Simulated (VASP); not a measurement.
Crystal: SrB6.

```
Sr B
1.0
     4.19000    0.00000    0.00000
     0.00000    4.19000    0.00000
     0.00000    0.00000    4.19000
Sr B
1 6
Direct
  0.00000 0.00000 0.00000
  0.50000 0.79300 0.50000
  0.50000 0.20700 0.50000
  0.79300 0.50000 0.50000
  0.20700 0.50000 0.50000
  0.50000 0.50000 0.79300
  0.50000 0.50000 0.20700
```

Base run:

- Program: VASP 6.6.1
- Functional: PBE
- Potentials or basis: VASP PAW PBE potentials, release 64 (Sr_sv, B)
- Cutoff: 520 eV
- k mesh: 6 × 6 × 6
- Occupations: gaussian, width 0.02 eV
- Spin: no spin polarisation

Its results: band gap on the k mesh 0.16 eV, direct; pressure 2.3 GPa; largest force 0.962 eV/Å.

Q: After a change of settings the same cell gave: band gap on the k mesh 0.06 eV, direct; pressure -0.1 GPa; largest force 0.966 eV/Å. Which change was it?
A. functional from PBE to LDA; potentials or basis from VASP PAW PBE potentials, release 64 (Sr_sv, B) to VASP PAW LDA potentials, release 64 (Sr_sv, B)
B. functional from PBE to r2SCAN; further incar settings from ALGO = Fast; EDIFF = 1e-06; NBANDS = 23 to ALGO = Normal; EDIFF = 1e-06; NBANDS = 23
C. functional from PBE to PBEsol

A: C.

PBEsol binds more tightly than PBE, so the same cell stands under less pressure.

Caveats: the PAW data sets were made with another functional, which shifts forces and pressure a little (some runs).

Time and hardware: 5 timed runs behind this (inputs of 7 atoms) needed 37 s to 2.1 min of wall time each (median 42 s), on 2 MPI ranks of Intel Xeon Platinum 8259CL (Skylake/Cascade Lake). Of these: LDA band structure, 37 s; PBE band structure, 41 s; PBEsol band structure, 42 s; r2SCAN band structure, 2.1 min. Launch command: `mpirun -np 2 vasp_std > vasp.out`. This isn't a like-for-like benchmark. The hosts were shared, so the times are rough.
